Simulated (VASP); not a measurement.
Wanted: the native input for a VASP 6.6.1 run.

```yaml
Task: relaxation of cell and atoms
Functional: PBE
Potentials_or_basis: VASP PAW PBE potentials, release 64 (Sb, Mg)
Cutoff: 600 eV
k_mesh: 5 × 5 × 5
Occupations: fermi-dirac, width 0.05 eV
Spin: no spin polarisation
Further_INCAR_settings: ALGO = Fast; EDIFF = 1e-07; IBRION = 2; EDIFFG = -0.01; NSW = 40; ISIF = 3
```

The structure of Mg3Sb lies in POSCAR:

```
Mg3Sb
1.0
    0.0000000000      3.6508170000      3.6508170000
    3.6508170000      0.0000000000      3.6508170000
    3.6508170000      3.6508170000      0.0000000000
Sb Mg
1 3
Direct
    0.5000000000      0.5000000000      0.5000000000
    0.7500000000      0.7500000000      0.7500000000
    0.2500000000      0.2500000000      0.2500000000
    0.0000000000      0.0000000000      0.0000000000
```

The cell comes from a database or a generator and needn't be the stable form of this composition.

The input as run:

INCAR

```
SYSTEM = Mg3Sb
PREC = Accurate
ENCUT = 600
EDIFF = 1E-7
ISMEAR = -1
SIGMA = 0.05
LREAL = .FALSE.
LASPH = .TRUE.
NELM = 80
ALGO = Fast
ISIF = 3
LWAVE = .FALSE.
LCHARG = .FALSE.
GGA = PE
IBRION = 2
NSW = 40
EDIFFG = -0.01
```

KPOINTS

```
regular mesh
0
G
  5 5 5
  0 0 0
```

Potentials or basis: VASP PAW PBE potentials, release 64 (Sb, Mg).

Run with:

```sh
$ cat potpaw_PBE.64/Sb/POTCAR potpaw_PBE.64/Mg/POTCAR > POTCAR
$ mpirun -np 1 vasp_std > vasp.out
```

Results of the run:

* Relaxed volume: 24.03 Å³/atom
* Relaxed cell: a = 5.142 Å, b = 5.142 Å, c = 5.142 Å, α = 60.00°, β = 60.00°, γ = 60.00°
* Space group after relaxing (to 0.05 Å): Fm-3m (No. 225)
* Energy gained by relaxing: 0.4 meV/atom
* Ionic steps: 3
* Pressure after relaxing: 0.0 GPa
* Band gap on the k mesh: none (metal or under the smearing width)

Run time: 22 s on 1 thread of Intel(R) Xeon(R) 6975P-C (Granite Rapids) (shared host), peak memory 0.25 GiB.
